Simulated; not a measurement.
# SrPb (Cmcm) under several functionals

Plane-wave DFT with scalar-relativistic PAW potentials. The same structure was relaxed (cell and atoms, symmetry kept) in separate runs at each level. No spin polarisation.

Question: How do the levels PBE, PBEsol, r2SCAN compare?

Answer:
| level | cutoff (eV) | k mesh | V (Å³/atom) | a (Å) | b (Å) | c (Å) | B0 (GPa) |
| --- | --- | --- | --- | --- | --- | --- | --- |
| PBEsol | 420 | 10×10×10 | 35.371 | 5.033 | 12.196 | 4.610 | 32 |
| r2SCAN | 500 | 10×10×10 | 36.520 | 5.114 | 12.244 | 4.666 | – |
| PBE | 420 | 10×10×10 | 37.389 | 5.127 | 12.417 | 4.698 | – |

The usual order of volumes, PBEsol < PBE, holds here (35.371, 37.389 Å³/atom). As a rule PBEsol, built on the gradient expansion of slowly varying densities, lies between LDA and PBE; PBE's stronger gradient term for exchange weakens bonds. r2SCAN lies 2.3 % under PBE in volume.

Spin–orbit coupling is left out, which can shift energies with elements as heavy as these.

Cost: 7 of the runs behind this (inputs of 4 atoms) took 5.4 to 13 min of wall time each (median 5.9 min), on one thread of various AMD EPYC, Arm Neoverse and Intel Xeon processors. The hosts were shared, so the times are rough. The program was a development build.
